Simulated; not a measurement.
**Two runs on ZrRu**

The cell is COD entry 1539013, as deposited and not checked against the literature; nothing was relaxed.

First run: DFT, PBE, all-electron LAPW, non-relativistic.

Command: `dft run input.yaml --threads 1 --pin off --max-ram 2048MiB --backend cpu --events-out ev --progress --plain --runs-dir out` The run took 40 s on 1 thread of Arm Neoverse V1, on a shared host, peak memory 0.49 GiB.

```yaml
crystal:
  lattice:
    - [3.25, 0.0, 0.0]
    - [0.0, 3.25, 0.0]
    - [0.0, 0.0, 3.25]
  atoms:
    - { symbol: Zr, position: [0.5, 0.5, 0.5] }
    - { symbol: Ru, position: [0.0, 0.0, 0.0] }
kpoints:
  mp_grid: { grid: [13, 13, 13] }
  band_path:
    path:
      - [0.0, 0.0, 0.0]
      - [0.0, 0.5, 0.0]
      - [0.5, 0.5, 0.0]
      - [0.0, 0.0, 0.0]
      - [0.5, 0.5, 0.5]
      - [0.0, 0.5, 0.0]
      - [0.5, 0.5, 0.5]
      - [0.5, 0.5, 0.0]
    npoints: 5
scf:
  occupations: { method: fermi_dirac, width: 0.08 }
hamiltonian:
  xc: pbe
  pseudopotentials:
    kind: all_electron
    lapw: { basis_error: 0.00025 }
    relativity: none
output:
  forces: true
  stress: true
  eigenvalues: true
```

Result: converged; pressure 6.20 GPa; no gap on the k mesh; 12 SCF iterations.

A second input differs as follows:

```diff
@@ -22,4 +22,5 @@
 scf:
   occupations: { method: fermi_dirac, width: 0.08 }
+  max_iter: 100
 hamiltonian:
   xc: pbe
@@ -32,3 +33,5 @@
   stress: true
   eigenvalues: true
+magnetization:
+  spin_polarized: [1, 2]
```

Question: What is wrong with it, and what does the program do?

Answer: The fault is a value of the wrong type. The run refused before any iteration. The log ends:
```
  --> <input>:36:19
   |
34 |   eigenvalues: true
35 | magnetization:
36 |   spin_polarized: [1, 2]
   |                   ^ expected string scalar
```
